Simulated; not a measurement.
Here is a calculation.

File input.yaml:

```yaml
crystal:
  lattice:
    - [4.155481, 0.0, 0.0]
    - [0.0, 4.155481, 0.0]
    - [0.0, 0.0, 4.155481]
  atoms:
    - { symbol: Pb, position: [0.0, 0.0, 0.0] }
    - { symbol: Hf, position: [0.5, 0.5, 0.5] }
    - { symbol: O, position: [0.5, 0.5, 0.0] }
    - { symbol: O, position: [0.5, 0.0, 0.5] }
    - { symbol: O, position: [0.0, 0.5, 0.5] }
hamiltonian:
  xc: pbe
  pseudopotentials: { kind: paw }
kpoints:
  mp_grid: { grid: [7, 7, 7] }
  band_path:
    path:
      - [[0.0, 0.0, 0.0], [0.0, 0.5, 0.0], [0.5, 0.5, 0.0], [0.0, 0.0, 0.0], [0.5, 0.5, 0.5], [0.0, 0.5, 0.0]]
      - [[0.5, 0.5, 0.0], [0.5, 0.5, 0.5]]
    npoints: 14
scf:
  occupations: { method: fermi_dirac, width: 0.05 }
  n_extra_bands: 12
output:
  forces: true
  stress: true
  eigenvalues: true
  fatbands: false
```

Potentials or basis: built-in PAW.

The run is started by

```bash
$ dft run input.yaml --threads 2 --pin off --max-ram 5632MiB --backend cpu --events-out ev --progress --plain --runs-dir out
```

**Question.** Estimate the band gap along the path.

**Answer.** 2.42 eV, indirect (least direct gap 2.46 eV).

**Question.** What does it give for the pressure?

**Answer.** 1.2 GPa.

**Question.** What does it give for the band gap on the k mesh?

**Answer.** 2.70 eV, indirect (least direct gap 2.82 eV).

Levels at the corners of the path, in eV from the valence-band top:
| point | band 27 | band 28 | band 29 | band 30 | band 31 | band 32 |
| --- | --- | --- | --- | --- | --- | --- |
| Γ | -0.39 | -0.39 | -0.39 | 4.26 | 4.26 | 4.26 |
| X | -0.42 | -0.42 | -0.04 | 2.42 | 4.31 | 5.22 |
| M | -1.56 | -0.97 | 0.00 | 4.40 | 4.47 | 4.47 |
| Γ | -0.39 | -0.39 | -0.39 | 4.26 | 4.26 | 4.26 |
| R | -0.02 | -0.02 | -0.02 | 5.74 | 5.74 | 5.74 |
| X | -0.42 | -0.42 | -0.04 | 2.42 | 4.31 | 5.22 |
| M | -1.56 | -0.97 | 0.00 | 4.40 | 4.47 | 4.47 |
| R | -0.02 | -0.02 | -0.02 | 5.74 | 5.74 | 5.74 |

Caveat: the k mesh misses the band edges, so the gap on the mesh is wider than the one along the path; the pressure holds a Pulay correction of +0.5 GPa for the finite cutoff; spin-orbit coupling is left out, which as a rule narrows the gap of such compounds by several tenths of an eV. As with any semilocal functional, this PBE gap is likely too small.
